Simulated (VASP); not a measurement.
Write the native input for VASP 6.6.1 that does the following.

```yaml
Task: relaxation of cell and atoms
Functional: revPBE
Potentials_or_basis: VASP PAW PBE potentials, release 64 (Ta_pv, Se)
Cutoff: 600 eV
k_mesh: 9 × 9 × 4
Occupations: fermi-dirac, width 0.05 eV
Spin: no spin polarisation
Further_INCAR_settings: ALGO = Normal; EDIFF = 1e-06; IBRION = 2; EDIFFG = -0.02; NSW = 60; ISIF = 3
```

The structure of TaSe2 lies in POSCAR:

```
TaSe2
1.0
    3.5098476785      0.0000000000      0.0000000000
   -1.7549238393      3.0396172530      0.0000000000
    0.0000000000      0.0000000000      6.5995988500
Ta Se
1 2
Direct
    0.0000000000      0.0000000000      0.0000000000
    0.3333333333      0.6666666667      0.2466072700
    0.6666666667      0.3333333333      0.7533927300
```

The cell is a database's computed one.

The input as run:

INCAR

```
SYSTEM = TaSe2
  ALGO = Normal
  EDIFF = 1E-6
  EDIFFG = -0.02
  ENCUT = 600
  GGA = RE
  IBRION = 2
  ISIF = 3
  ISMEAR = -1
  LASPH = .TRUE.
  LCHARG = .FALSE.
  LREAL = .FALSE.
  LWAVE = .FALSE.
  NELM = 100
  NSW = 60
  PREC = Accurate
  SIGMA = 0.05
```

KPOINTS

```
k-points
0
G
  9 9 4
  0 0 0
```

Potentials or basis: VASP PAW PBE potentials, release 64 (Ta_pv, Se).

Launch:

```console
$ cat potpaw_PBE.64/Ta_pv/POTCAR potpaw_PBE.64/Se/POTCAR > POTCAR
$ mpirun -np 1 vasp_std > vasp.out
```

Results of the run:

The relaxed volume is 29.52 Å³/atom and the relaxed cell is a = 3.527 Å, b = 3.527 Å, c = 8.223 Å, α = 90.00°, β = 90.00°, γ = 120.00°. The space group after relaxing (to 0.05 Å) is P-3m1 (No. 164), the energy gained by relaxing is 25.0 meV/atom and the ionic steps are 18. The pressure after relaxing is 0.1 GPa, the largest force after relaxing is 0.009 eV/Å and the band gap on the k mesh is none (metal or under the smearing width).

Caveat: the volume moved by over 15 % at a fixed basis, so the end points are rough; the PAW data sets were made with another functional, which shifts forces and pressure a little; this functional lacks dispersion, which binds the layers, so the pressure and a relaxed spacing across them are unreliable, and here the layers came unbound.

Run time: 11 min on 1 thread of Intel(R) Xeon(R) Platinum 8259CL CPU @ 2.50GHz (Skylake/Cascade Lake), with other jobs on the host, peak memory 0.25 GiB.
